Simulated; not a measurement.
CaF2:

```xyz
3
Lattice="3.7496 0.0000 0.0000 0.0000 3.7496 0.0000 0.0000 0.0000 3.0229" Properties=species:S:1:pos:R:3 pbc="T T T"
Ca    0.0000    0.0000    1.5114
F     1.8748    0.0000    0.0000
F     0.0000    1.8748    0.0000
```

The cell comes from a database or a generator and needn't be the stable form of this composition.

Base run:

| Item | Value |
| --- | --- |
| Program | unnamed code |
| Functional | r2SCAN |
| Potentials or basis | built-in PAW |
| Cutoff | 500 eV (not typed: the program's choice for these potentials) |
| k mesh | 7 × 7 × 9 |
| Occupations | fermi-dirac, width 0.05 eV |
| Spin | no spin polarisation |

Its results: band gap on the k mesh 5.87 eV, indirect (least direct gap 6.40 eV); pressure -3.3 GPa.

After a change of settings the same cell gave: band gap on the k mesh 8.26 eV, indirect (least direct gap 8.84 eV); pressure -2.2 GPa. Which change was it?
A. functional from r2SCAN to LDA; cutoff from 500 eV (not typed: the program's choice for these potentials) to 420 eV (not typed: the program's choice for these potentials)
B. functional from r2SCAN to PBEsol; cutoff from 500 eV (not typed: the program's choice for these potentials) to 420 eV (not typed: the program's choice for these potentials)
C. functional from r2SCAN to PBE0; cutoff from 500 eV (not typed: the program's choice for these potentials) to 420 eV (not typed: the program's choice for these potentials); k mesh from 7 × 7 × 9 to 4 × 4 × 6

C.

Caveats: the PAW data sets come from PBE, with cores solved anew for the run's functional, which leaves a small shift of forces and pressure; the k mesh misses the band edges, so the gap on the mesh is wider than the one along the path (some runs); the thresholds are loose for stress (some runs).

Runs at the PBE level aren't shown here.

Wall times with 3 atoms in the input: PBEsol band structure, 4.8 s on one thread; LDA band structure, 5.8 s on one thread; r2SCAN band structure, 8.3 s on one thread; PBE0 band structure, 2.1 min on 2 threads. They ran on Intel Xeon at 2.3 GHz or Intel Xeon at 2.7 GHz. Launch command of the longest: `dft run input.yaml --threads 2 --pin off --max-ram 5632MiB --backend cpu --events-out ev --progress --plain --runs-dir out`. Each time covers all that its run computed. The hosts were shared, and the program was a development build.
